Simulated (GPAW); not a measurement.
# ZrTiN2 (R-3m) in GPAW: single point with LDA

Aim: the single point of ZrTiN2 with LDA.

Program: GPAW 26.7.0. These are calculated values, not measurements. Logs are shortened: lines on timing, memory, paths and dates and some standing lists are left out, and cuts for length are marked. The log counts tension as positive stress, the text compression.

## Step 1: Starting point

The structure is trigonal, space group R-3m (No. 166). The conventional cell has a = 3.148 Å, b = 3.148 Å, c = 15.354 Å, α = 90.00°, β = 90.00°, γ = 120.00°. Zr (site symmetry -3m) has 6 N at 2.28 Å as nearest neighbours. Ti (site symmetry -3m) is surrounded by 6 N at 2.17 Å. N (site symmetry 3m) has 3 Ti at 2.17 Å and 3 Zr at 2.28 Å as nearest neighbours.

The cell comes from a database or a generator and needn't be the stable form of this composition.

## Step 2: Single point, LDA

The input, run.py:

```python
from ase import Atoms
from ase.dft.bandgap import bandgap
from ase.io import write
from ase.units import GPa
from gpaw import GPAW, PW

atoms = Atoms(['Zr', 'Ti', 'N', 'N'],
              cell=[[1.5739121241, 0.9086985885, 5.1181518042],
                    [-1.5739121241, 0.9086985885, 5.1181518042],
                    [0.0, -1.8173971771, 5.1181518042]],
              scaled_positions=[[0.5, 0.5, 0.5],
                                [0.0, 0.0, 0.0],
                                [0.256326, 0.256326, 0.256326],
                                [0.743674, 0.743674, 0.743674]],
              pbc=True)

calc = GPAW(mode=PW(600),
            xc='LDA',
            kpts={'size': (8, 8, 8), 'gamma': True},
            occupations={'name': 'fermi-dirac', 'width': 0.05},
            nbands=33,
            maxiter=120,
            txt='gpaw.txt')
atoms.calc = calc
energy = atoms.get_potential_energy()
forces = atoms.get_forces()
stress = atoms.get_stress()
calc.write('gs.gpw')
write('result.traj', atoms)
print(f'Energy: {energy:.6f} eV')
print('Forces (eV/A):')
print(forces.round(4))
print('Stress (GPa):', (stress / GPa).round(3))
print('Fermi level:', round(calc.get_fermi_level(), 4), 'eV')
print(f'Gap: {bandgap(calc)[0]:.4f} eV, direct: {bandgap(calc, direct=True)[0]:.4f} eV')
```

Potentials or basis: the program's PAW data sets (release 1.2.1) made for this functional, pw.

Launch:

```console
$ OMP_NUM_THREADS=1 python run.py
```

gpaw.txt:

```text
__  _  _
 | _ |_)|_||  |
 |__||  | ||/\| - 26.7.0

Input parameters:
  mode=PW(ecut=600.0),
  kpts=MonkhorstPack(size=(8, 8, 8), gamma=True),
  maxiter=120,
  nbands=33,
  occupations=Occupations(name='fermi-dirac', width=0.05),
  xc=XC(name='LDA')

Diagonalizing LCAO Hamiltonian
Converting LCAO to pw mode

       N

       Zr

       N

       Ti

Atoms  # Å, Bohr magnetons
|   | symbol |         x |         y |         z |    initial magnetic moments |
|---|--------|-----------|-----------|-----------|-----------------------------|
| 0 |     Zr |  0.000000 | -0.000000 |  7.677228 | ( 0.0000,  0.0000,  0.0000) |
| 1 |     Ti |  0.000000 |  0.000000 |  0.000000 | ( 0.0000,  0.0000,  0.0000) |
| 2 |      N | -0.000000 | -0.000000 |  3.935746 | ( 0.0000,  0.0000,  0.0000) |
| 3 |      N | -0.000000 | -0.000000 | 11.418709 | ( 0.0000,  0.0000,  0.0000) |

Unit cell  # Å
| periodic |         x |         y |        z |  lengths |    angles |
|----------|-----------|-----------|----------|----------|-----------|
|      yes |  1.573912 |  0.908699 | 5.118152 | 5.431244 | 33.690591 |
|      yes | -1.573912 |  0.908699 | 5.118152 | 5.431244 | 33.690591 |
|      yes |  0.000000 | -1.817397 | 5.118152 | 5.431244 | 33.690591 |

Number of symmetries: 12
Symmetry operations  # r_c * U_cc + t_c -> r_c
|    | kind |            matrix            |
|----|------|------------------------------|
|  0 |  E   |  1, 0, 0,  0, 1, 0,  0, 0, 1 |
|  1 |  σ   |  1, 0, 0,  0, 0, 1,  0, 1, 0 |
|  2 |  σ   |  0, 1, 0,  1, 0, 0,  0, 0, 1 |
|  3 |  C3  |  0, 1, 0,  0, 0, 1,  1, 0, 0 |
|  4 |  C3  |  0, 0, 1,  1, 0, 0,  0, 1, 0 |
|  5 |  σ   |  0, 0, 1,  0, 1, 0,  1, 0, 0 |
|  6 |  C2  |  0, 0,-1,  0,-1, 0, -1, 0, 0 |
|  7 |  S6  |  0, 0,-1, -1, 0, 0,  0,-1, 0 |
|  8 |  S6  |  0,-1, 0,  0, 0,-1, -1, 0, 0 |
|  9 |  C2  |  0,-1, 0, -1, 0, 0,  0, 0,-1 |
| 10 |  C2  | -1, 0, 0,  0, 0,-1,  0,-1, 0 |
| 11 |  i   | -1, 0, 0,  0,-1, 0,  0, 0,-1 |

BZ-sampling:
  Number of BZ points: 512
  Number of IBZ points: 65

  Monkhorst-Pack size: [8, 8, 8]
  Monkhorst-Pack shift: [0.0625, 0.0625, 0.0625]

K-points  # in reciprocal-cell coordinates
|     |                                coordinates |     weight |
|-----|--------------------------------------------|------------|
|   0 | (  0.00000000,   0.00000000,   0.00000000) | 0.00195312 |
|   1 | (  0.12500000,   0.00000000,  -0.12500000) | 0.01171875 |
|   2 | (  0.12500000,   0.00000000,   0.00000000) | 0.01171875 |
|   3 | (  0.12500000,   0.12500000,  -0.12500000) | 0.01171875 |
|   4 | (  0.12500000,   0.12500000,   0.00000000) | 0.01171875 |
|   5 | (  0.12500000,   0.12500000,   0.12500000) | 0.00390625 |
|   6 | (  0.25000000,  -0.12500000,  -0.12500000) | 0.01171875 |
|   7 | (  0.25000000,   0.00000000,  -0.25000000) | 0.01171875 |
|   8 | (  0.25000000,   0.00000000,  -0.12500000) | 0.02343750 |
|   9 | (  0.25000000,   0.00000000,   0.00000000) | 0.01171875 |
| ... |                                            |            |
|  64 | (  0.50000000,   0.50000000,   0.50000000) | 0.00195312 |

Plane wave coefficients: 1490
Cutoff: 600.0 eV

Spin-components: 1 (collinear spins)
Bands:           33
Projectors:      22
Spin-degeneracy: 2
Datatype:        complex128

Parallelization:
  kpt:    1
  domain: 1
  band:   1

Density:
  Valence electrons: 34.0
  Components: 1
  Grid points: [32 32 32]
  Charge: 0.0  # |e|

Potential:
  Grid points: [32 32 32]

species:
  Zr:
    name:    Zirconium
    Z:       40.0
    valence: 12
    core:    28
    charge:  0.0  # [|e|]
    compensation charges:
      type: gauss
      rc: 0.40  # [Å]
      lmax: 2
    cutoffs:
      filter: 2.39  # [Å]
      core: 1.59  # [Å]
    projectors
    | kind |    occ | energy [eV] | rcut [Å] |
    |------|--------|-------------|----------|
    |   4s |  2.000 |     -54.491 |    1.323 |
    |   5s |  2.000 |      -4.587 |    1.323 |
    |   4p |  6.000 |     -32.510 |    1.334 |
    |   5p |  0.000 |      -1.548 |    1.334 |
    |   4d |  2.000 |      -3.736 |    1.244 |
    |    d |        |      23.475 |    1.244 |

    Using partial waves for Zr as LCAO basis

  Ti:
    name:    Titanium
    Z:       22.0
    valence: 12
    core:    10
    charge:  0.0  # [|e|]
    compensation charges:
      type: gauss
      rc: 0.38  # [Å]
      lmax: 2
    cutoffs:
      filter: 2.23  # [Å]
      core: 1.02  # [Å]
    projectors
    | kind |    occ | energy [eV] | rcut [Å] |
    |------|--------|-------------|----------|
    |   3s |  2.000 |     -62.257 |    1.270 |
    |   4s |  2.000 |      -4.593 |    1.270 |
    |   3p |  6.000 |     -38.791 |    1.058 |
    |   4p |  0.000 |      -1.536 |    1.058 |
    |   3d |  2.000 |      -4.463 |    1.058 |
    |    d |        |      22.748 |    1.058 |

    Using partial waves for Ti as LCAO basis

  N:
    name:    Nitrogen
    Z:       7.0
    valence: 5
    core:    2
    charge:  0.0  # [|e|]
    compensation charges:
      type: gauss
      rc: 0.18  # [Å]
      lmax: 2
    cutoffs:
      filter: 1.11  # [Å]
      core: 0.96  # [Å]
    projectors
    | kind |    occ | energy [eV] | rcut [Å] |
    |------|--------|-------------|----------|
    |   2s |  2.000 |     -18.420 |    0.603 |
    |   2p |  3.000 |      -7.237 |    0.529 |
    |    s |        |       8.791 |    0.603 |
    |    p |        |      19.974 |    0.529 |
    |    d |        |       0.000 |    0.577 |

    Using partial waves for N as LCAO basis

Reference energy: -123902.260642  # eV

eigensolver:
  PPCG
  Converge bands: occupied
  niter=2

density mixing:
  MSR1-Mixer
  Pratt-step length: 0.05
  Maximum mixing coefficient: 0.75
  Old densities: 10
  SVD Regularization: 0.005
  Good broyden scale: 1.0
  Trust region scale: 1.0
  Backstep threshold: 4.0
  History deletion threshold: 6.0
  Fourier metric: weight=20.0, sigma=0.015

occupation numbers:
  Fermi-Dirac:
    width: 0.0500  # eV

poisson solver:
  ecut: 4800.0  # eV

xc functional:
  name: None

convergence criteria:
- Maximum [total energy] change in last 3 cyles: 0.0005 eV / valence electron
- Maximum integral of absolute [dens]ity change: 0.0001 electrons / valence electron
- Maximum integral of absolute [eigenst]ate change: 4e-08 eV^2 / valence electron
maximum number of iterations: 120

SCF iterations
|iter     | |      energy | eigst |  dens |
|---------|-|-------------|-------|-------|
|iter:   1| |  -45.387358 | +0.18 |       |
|iter:   2| |  -44.014517 | -1.70 | -0.89 |
|iter:   3| |  -41.465627 | -0.98 | -0.96 |
|iter:   4| |  -41.471826 | -2.34 | -1.61 |
|iter:   5| |  -41.437699 | -2.90 | -1.66 |
|iter:   6| |  -41.423173 | -3.32 | -1.85 |
|iter:   7| |  -41.422961c| -4.38 | -2.81 |
|iter:   8| |  -41.422954c| -5.66 | -3.31 |
|iter:   9| |  -41.422956c| -6.94 | -3.85 |
|iter:  10| |  -41.422956c| -8.12c| -4.48c|

Converged in 10 steps
Energy contributions relative to reference atoms: (reference = -123902.260642)

Energy contributions:
  Kinetic:          20.224614
  Coulomb:         -24.287661
  Zero:              0.306550
  External:          0.000000
  Xc:              -37.657792
  Entropy:          -0.017334
  Spinorbit:         0.000000
  ----------------------------
  Free energy:     -41.431623
  Extrapolated:    -41.422956

dipole moment: (0.000000, 0.000000, -49.214391)  # |e|*Ang

Fermi level: 12.002
Eigenvalues  # (at kpt = [0.000, 0.000, 0.000])
| band index |      eig [eV] | occ [0-2] |
|------------|---------------|-----------|
|          0 |       -45.221 |     2.000 |
|        ... |               |           |
|         11 |         6.581 |     2.000 |
|         12 |         6.581 |     2.000 |
|         13 |         9.755 |     2.000 |
|         14 |         9.755 |     2.000 |
|         15 |         9.836 |     2.000 |
|         16 |        11.496 |     2.000 |
|         17 |        11.496 |     2.000 |
|         18 |        11.519 |     2.000 |
|         19 |        12.964 |     0.000 |
|         20 |        12.964 |     0.000 |
|         21 |        14.412 |     0.000 |
|         22 |        14.521 |     0.000 |
|         23 |        14.521 |     0.000 |
|         24 |        16.188 |     0.000 |
|         25 |        17.219 |     0.000 |
|         26 |        18.601 |     0.000 |
|        ... |               |           |
|         32 |        34.571 |     0.000 |

No gap
No difference between direct/indirect transitions

Forces  # eV/Ang
|        x |        y |        z |
|----------|----------|----------|
|  0.00000 |  0.00000 | -0.00000 |  # Zr   0
|  0.00000 |  0.00000 |  0.00000 |  # Ti   1
| -0.00000 |  0.00000 | -0.36724 |  # N    2
|  0.00000 | -0.00000 |  0.36724 |  # N    3

Stress tensor  # eV/Ang^3
|         x |         y |         z |
|-----------|-----------|-----------|
|  0.145334 | -0.000000 | -0.000000 |
|  0.000000 |  0.145334 |  0.000000 |
| -0.000000 |  0.000000 |  0.151459 |

# Writing to gs.gpw (mode='')
```

Run time: 1.7 min. Hardware: 1 thread of Arm Neoverse V2, shared host; peak memory 0.29 GiB.

Results:

```yaml
Free_energy: -41.4316 eV
Pressure: -23.6 GPa
Largest_force: 0.367 eV/Å
Band_gap_on_the_k_mesh: none (metal or under the smearing width)
```

Forces in eV/Å, atoms in the order of the input:
```
Zr   0.000  0.000  0.000
Ti   0.000  0.000  0.000
N    0.000  0.000 -0.367
N    0.000  0.000  0.367
```

Caveat: the cutoff is short for stress and forces, so pressures can be off by a GPa or more; so large a pressure means that the cell lies far from this level's equilibrium, or that cutoff or potentials fall short; the program warned that so skewed a cell can give wrong results.
